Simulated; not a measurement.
**CsYCdSe3: a Se atom hops into a vacancy**

Aim: the barrier for Se11 to jump 4.08 Å into the empty Se site beside it, in a 2×1×1 supercell of CsYCdSe3 with one Se atom removed. The band relaxes its own ends first.

Program: an electronic-structure code. Level of theory: DFT PBE, plane waves, PAW, scalar-relativistic, no spin polarisation. These are calculated values, not measurements.

The cell holds 23 atoms (Cd4Cs4Se11Y4): a = 8.607 Å, b = 8.314 Å, c = 11.234 Å, α = 90.00°, β = 90.00°, γ = 75.00°.

The empty site lies at (-0.01, -6.08, -11.74) Å, and Se11 starts at (2.14, -7.07, -8.42) Å. All atoms were shaken by about 0.02 Å to break the symmetry.

As a file:

```xyz
23
Lattice="8.6075 0.0000 0.0000 2.1519 -8.0311 0.0000 0.0000 0.0000 -11.2339" Properties=species:S:1:pos:R:3 pbc="T T T"
Cs    4.2845   -4.1245   -8.4229
Cs    2.1636   -3.8937   -2.8069
Y     0.0063    0.0126    0.0015
Y     0.0212    0.0345   -5.6367
Cd    2.1576   -0.6704   -8.4177
Cd    4.2901   -7.3386   -2.8345
Se    2.1284   -1.9263  -10.7124
Se    4.3198   -6.0873   -5.1090
Se    4.2888   -6.1308   -0.5164
Se    2.1534   -1.9265   -6.1175
Se    2.1351   -7.0731   -8.4235
Se    4.3127   -0.9260   -2.8105
Cs    8.6234   -4.1139   -8.4151
Cs    6.4422   -3.9043   -2.8042
Y     4.2740    0.0185    0.0059
Y     4.2894   -0.0248   -5.6221
Cd    6.4459   -0.6515   -8.4553
Cd    8.6070   -7.3796   -2.8134
Se    6.4887   -1.9421  -10.7354
Se    8.6309   -6.0751   -5.1022
Se    6.4756   -1.9318   -6.1120
Se    6.4414   -7.0630   -8.3691
Se    8.5906   -0.9886   -2.8313
```

The structure above is the start of the run; the results belong to its end.

| quantity | value |
| --- | --- |
| relaxation of the ends | 0.901 eV lower, moves up to 0.75 Å; 0.949 eV lower, moves up to 0.70 Å |
| barrier forwards | 1.75 eV |
| barrier backwards | 1.84 eV |
| second end relative to first | -0.089 eV |
| highest image | 3 of 0 to 6, climbing |
| band iterations | 7 |

What this shows: Along this path the system climbs 1.75 eV from the first end (68 kT at 300 K). The second end lies 0.09 eV below the first, so the ends are not equivalent, and the barrier differs by direction (1.75 forwards, 1.84 eV back). The input switches the test of curvatures off, so the top was not shown to be a first-order saddle. The cell of 23 atoms is small, so the barrier is not converged with size.

Q: Write an input and a launch command for the first run that leads to these results.

The input that was used; it is not the only one that fits:

crystal.atoms is the first end and neb.final_atoms the second, which differs in Se11 alone.

Contents of input.yaml:

```yaml
crystal:
  lattice:
    - [8.607486, 2.7e-07, 0.0]
    - [2.15187175, -8.03106193, 0.0]
    - [0.0, 0.0, -11.233942]
  atoms:
    - { symbol: Cs, position: [0.36937394, 0.51356594, 0.74977145] }
    - { symbol: Cs, position: [0.13015627, 0.48483556, 0.24986281] }
    - { symbol: "Y", position: [0.00112353, -0.00157424, -0.00013491] }
    - { symbol: "Y", position: [0.00354262, -0.00430038, 0.50175798] }
    - { symbol: Cd, position: [0.22979285, 0.08347955, 0.74931276] }
    - { symbol: Cd, position: [0.26996969, 0.91378008, 0.25231396] }
    - { symbol: Se, position: [0.18731157, 0.23985217, 0.95357658] }
    - { symbol: Se, position: [0.31236898, 0.75797179, 0.45477987] }
    - { symbol: Se, position: [0.30742118, 0.76339183, 0.0459647] }
    - { symbol: Se, position: [0.19020375, 0.23988193, 0.54455328] }
    - { symbol: Se, position: [0.02787763, 0.88071565, 0.74982255] }
    - { symbol: Se, position: [0.47221767, 0.11529616, 0.25017625] }
    - { symbol: Cs, position: [0.87378644, 0.51224488, 0.74907624] }
    - { symbol: Cs, position: [0.62689923, 0.4861492, 0.24962045] }
    - { symbol: "Y", position: [0.49711595, -0.00229771, -0.00052317] }
    - { symbol: "Y", position: [0.4975655, 0.00309028, 0.50045701] }
    - { symbol: Cd, position: [0.72859358, 0.08112289, 0.75265341] }
    - { symbol: Cd, position: [0.77021994, 0.91888492, 0.25043738] }
    - { symbol: Se, position: [0.69338863, 0.24182474, 0.95561815] }
    - { symbol: Se, position: [0.81361225, 0.75644914, 0.45417474] }
    - { symbol: Se, position: [0.69218295, 0.24054169, 0.54406682] }
    - { symbol: Se, position: [0.52848419, 0.87945978, 0.74498512] }
    - { symbol: Se, position: [0.96725773, 0.12310047, 0.25203326] }
kpoints:
  mp_grid: { grid: [2, 2, 2] }
magnetization:
  spin_polarized: false
scf:
  occupations: { method: fermi_dirac, width: 0.05 }
hamiltonian:
  pseudopotentials: { kind: paw }
  xc: pbe
basis:
  ecutwfc: 420
neb:
  images: 5
  relax_end_points: true
  climbing: true
  f_tol: 0.05
  max_iterations: 40
  order_check: false
  final_atoms:
    - { symbol: Cs, position: [0.36937394, 0.51356594, 0.74977145] }
    - { symbol: Cs, position: [0.13015627, 0.48483556, 0.24986281] }
    - { symbol: "Y", position: [0.00112353, -0.00157424, -0.00013491] }
    - { symbol: "Y", position: [0.00354262, -0.00430038, 0.50175798] }
    - { symbol: Cd, position: [0.22979285, 0.08347955, 0.74931276] }
    - { symbol: Cd, position: [0.26996969, 0.91378008, 0.25231396] }
    - { symbol: Se, position: [0.18731157, 0.23985217, 0.95357658] }
    - { symbol: Se, position: [0.31236898, 0.75797179, 0.45477987] }
    - { symbol: Se, position: [0.30742118, 0.76339183, 0.0459647] }
    - { symbol: Se, position: [0.19020375, 0.23988193, 0.54455328] }
    - { symbol: Se, position: [-0.19065207, 0.75676376, 1.04535858] }
    - { symbol: Se, position: [0.47221767, 0.11529616, 0.25017625] }
    - { symbol: Cs, position: [0.87378644, 0.51224488, 0.74907624] }
    - { symbol: Cs, position: [0.62689923, 0.4861492, 0.24962045] }
    - { symbol: "Y", position: [0.49711595, -0.00229771, -0.00052317] }
    - { symbol: "Y", position: [0.4975655, 0.00309028, 0.50045701] }
    - { symbol: Cd, position: [0.72859358, 0.08112289, 0.75265341] }
    - { symbol: Cd, position: [0.77021994, 0.91888492, 0.25043738] }
    - { symbol: Se, position: [0.69338863, 0.24182474, 0.95561815] }
    - { symbol: Se, position: [0.81361225, 0.75644914, 0.45417474] }
    - { symbol: Se, position: [0.69218295, 0.24054169, 0.54406682] }
    - { symbol: Se, position: [0.52848419, 0.87945978, 0.74498512] }
    - { symbol: Se, position: [0.96725773, 0.12310047, 0.25203326] }
```

Launch:

```sh
dft run input.yaml --threads 4 --pin off --max-ram 8192MiB --backend cpu --events-out ev --progress --plain --runs-dir out
```

The run behind this (23 atoms in its input) needed 23 min on 4 threads of Arm Neoverse V1, with a peak memory of 5.9 GiB. The host was shared, so the time is rough. The program was a development build.
